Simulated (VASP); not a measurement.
Wanted: the native input for a VASP 6.6.1 run.

```
Task                               : single point
Functional                         : HSE06
Potentials or basis                : VASP PAW PBE potentials, release 64 (Se, Mg)
Cutoff                             : 520 eV
k mesh                             : 4 × 4 × 2
Occupations                        : gaussian, width 0.02 eV
Spin                               : non-collinear spin, zero start, spin-orbit coupling
Starting moments                   : [[0.0, 0.0, 0.0], [0.0, 0.0, 0.0], [0.0, 0.0, 0.0], [0.0, 0.0, 0.0]] μB
Grid for exact exchange (PRECFOCK) : Fast
Screening parameter                : 0.2 1/A
Further INCAR settings             : ALGO = Normal; EDIFF = 1e-06; NBANDS = 30
```

MgSe:

```xyz
4
Lattice="4.2215 0.0000 0.0000 -2.1107 3.6559 0.0000 0.0000 0.0000 6.8167" Properties=species:S:1:pos:R:3 pbc="T T T"
Se    0.0000    2.4373    2.5678
Se    2.1107    1.2186    5.9761
Mg    0.0000    2.4373    6.8052
Mg    2.1107    1.2186    3.3969
```

The cell comes from a database or a generator and needn't be the stable form of this composition.

One way to write it, as run:

POSCAR

```
MgSe
1.0
    4.2214672133      0.0000000000      0.0000000000
   -2.1107336067      3.6558978480      0.0000000000
    0.0000000000      0.0000000000      6.8167178300
Se Mg
2 2
Direct
    0.3333333333      0.6666666667      0.3766877600
    0.6666666667      0.3333333333      0.8766877600
    0.3333333333      0.6666666667      0.9983122400
    0.6666666667      0.3333333333      0.4983122400
```

INCAR.step1

```
SYSTEM = MgSe
ALGO = Normal
EDIFF = 1E-5
ENCUT = 520
GGA = PE
GGA_COMPAT = .FALSE.
ISIF = 2
ISMEAR = 0
LASPH = .TRUE.
LCHARG = .FALSE.
LNONCOLLINEAR = .TRUE.
LORBIT = 11
LREAL = .FALSE.
LSORBIT = .TRUE.
LWAVE = .TRUE.
MAGMOM = 0 0 0 0 0 0 0 0 0 0 0 0
NBANDS = 30
NELM = 100
PREC = Accurate
SIGMA = 0.02
```

INCAR.step2

```
SYSTEM = MgSe
ALGO = Normal
EDIFF = 1E-6
ENCUT = 520
GGA = PE
GGA_COMPAT = .FALSE.
HFSCREEN = 0.2
ISIF = 2
ISMEAR = 0
ISTART = 1
LASPH = .TRUE.
LCHARG = .FALSE.
LHFCALC = .TRUE.
LNONCOLLINEAR = .TRUE.
LORBIT = 11
LREAL = .FALSE.
LSORBIT = .TRUE.
LWAVE = .FALSE.
MAGMOM = 0 0 0 0 0 0 0 0 0 0 0 0
NBANDS = 30
NELM = 100
PREC = Accurate
PRECFOCK = Fast
SIGMA = 0.02
```

KPOINTS

```
k-points
0
G
  4 4 2
  0 0 0
```

Potentials or basis: VASP PAW PBE potentials, release 64 (Se, Mg).

Command:

```console
$ cat potpaw_PBE.64/Se/POTCAR potpaw_PBE.64/Mg/POTCAR > POTCAR
$ cp INCAR.step1 INCAR
$ mpirun -np 1 vasp_ncl > vasp.out
$ cp INCAR.step2 INCAR
$ mpirun -np 1 vasp_ncl > vasp.out
```

Results of the run:

- Pressure: 0.0 GPa
- Largest force: 0.010 eV/Å
- Net moment: 0.00 μB per cell
- Valence electrons inside the program's atomic spheres: Se 4.01; Mg 0.33

Caveat: the k mesh is coarse (spacing up to 0.46 Å⁻¹), so the values aren't converged, least of all with exact exchange; the PAW data sets were made with another functional, which shifts forces and pressure a little.

It took 9.4 min on 1 thread of Intel(R) Xeon(R) Platinum 8488C (Sapphire Rapids) (shared host), peak memory 0.55 GiB.
